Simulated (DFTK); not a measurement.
## ScF3 under changes of volume

One of the cells (16.150 Å³/atom); the others are scaled copies at fixed shape and fractional positions:

```
Sc F
1.0
     4.01245    0.00000    0.00000
     0.00000    4.01245    0.00000
     0.00000    0.00000    4.01245
Sc F
1 3
Direct
  0.00000 0.00000 0.00000
  0.00000 0.00000 0.50000
  0.00000 0.50000 0.00000
  0.50000 0.00000 0.00000
```

| Item | Value |
| --- | --- |
| Program | DFTK 0.8.2 |
| Functional | PBE |
| Potentials or basis | dojo.nc.sr.pbe.v0_4_1.standard.upf (PBE) |
| Cutoff | 1143 eV |
| k mesh | 7 × 7 × 7 |
| Occupations | fermi-dirac, width 0.05 eV |
| Spin | no spin polarisation |

```csv
volume (Å³/atom),energy over the lowest point (meV/atom),pressure (GPa),gap on the mesh (eV)
15.181,47.65,10.8,6.72
15.504,28.71,8.0,6.61
15.827,14.97,5.6,6.50
16.150,?,?,?
16.473,1.05,1.4,6.29
16.796,0.00,-0.4,6.19
17.119,2.38,-2.0,6.08
```

What does the run at 16.150 Å³/atom give?

Energy over the lowest point 5.89 meV/atom; pressure 3.4 GPa; gap on the mesh 6.40 eV.

Worked out: A Birch-Murnaghan fit of order 3 (a polynomial in V^(-2/3)) to the other rows has its minimum at 16.73 Å³/atom with B0 = V·E''(V) = 90 GPa and B' = 4.3. It gives 5.90 meV/atom at 16.150 Å³/atom, against the run's 5.89, and -dE/dV = 3.4 GPa, against 3.4. A straight line through the other rows of the gap, of slope -5.3 eV per unit of ln V, gives 6.39 eV, against the run's 6.40.

Energies are extrapolated to zero smearing.

Caveats: an odd mesh through Γ misses points on the zone boundary, where band edges often lie.

Time and hardware: 7 timed runs behind this (PBE single point; inputs of 4 atoms) took 93 s to 2.6 min of wall time each (median 2.2 min), on one thread of Intel Xeon Platinum 8375C (Ice Lake). Launch command: `julia --threads=1 run.jl`. The hosts were shared, so the times are rough.
